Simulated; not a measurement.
## CaC2 (C2/c)

These are results of an electronic-structure code, DFT PBE, scalar-relativistic, plane waves, PAW, not measurements.

Cutoff 420 eV; k points 8×8×4 on the computed 6-atom cell (Γ-centred); Gaussian smearing, width 0.02 eV; no spin polarisation.

The structure is relaxed at this level of theory with its symmetry kept. Whether it is the stable form of this composition wasn't checked.

```
Ca C
1.0
     3.30974   -2.07801   -0.00533
     3.30974    2.07801   -0.00533
    -2.21732    0.00000    7.11358
Ca C
2 4
Cartesian
  1.6467 1.3412 5.3299
  2.7554 -1.3412 1.7731
  0.6051 -0.5903 3.9910
  2.6884 -0.5903 6.6687
  1.7137 0.5903 0.4342
  3.7971 0.5903 3.1119
```

| Quantity | Value |
| --- | --- |
| Space group | C2/c (No. 15) |
| Volume per atom | 16.30 Å³ |
| Formation energy from the elements' standard states (uncorrected) | +0.007 eV/atom |
| Kohn–Sham band gap | 2.05 eV |
| Löwdin character of the top 1 eV of the valence band | C 2p 79 %, C 2s 13 %, unprojected 5 % |

Cost: 1 run of about 2.1 core-minutes, on Arm Neoverse V1 (shared hosts).